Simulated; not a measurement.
# InP: the effect of functional

The system is InP.

```xyz
4
Lattice="4.1957 0.0000 0.0000 -2.0979 3.6336 0.0000 0.0000 0.0000 6.8853" Properties=species:S:1:pos:R:3 pbc="T T T"
In    0.0000    2.4224    0.0014
In    2.0979    1.2112    3.4440
P     0.0000    2.4224    2.5806
P     2.0979    1.2112    6.0233
```

Measurements of this composition are mostly on another form, of space group No. 216.

The cell isn't the ideal one: volume scaled by 1.02.

Alike in all runs:

* Program: an electronic-structure code
* Task: single point
* Potentials or basis: all-electron LAPW, scalar-relativistic
* Basis error allowed: 0.002 eV/atom
* k mesh: 7 × 7 × 4
* Occupations: fermi-dirac, width 0.05 eV
* Spin: no spin polarisation

| functional | cutoff | gap on the mesh (eV) | pressure (GPa) |
| --- | --- | --- | --- |
| LDA | 217 eV (chosen from the basis error) | 0.31 | -3.7 |
| PBEsol | 216 eV (chosen from the basis error) | 0.45 | -2.1 |
| r2SCAN | 216 eV (chosen from the basis error) | ? | ? |

Q: What does the run with functional r2SCAN give?

A: gap on the mesh 0.99 eV; pressure -1.2 GPa.

Caveats: spin-orbit coupling is left out, which moves the levels of the heavy elements.

Runs at the PBE level aren't shown here.

Wall time of the runs with 4 atoms in the input: LDA single point, 20 s; PBEsol single point, 21 s; r2SCAN single point, 24 s. They ran on 2 threads of Arm Neoverse V1. The times give a sense of scale, and aren't a controlled comparison. The hosts were shared, so the times are rough. The program was a development build.
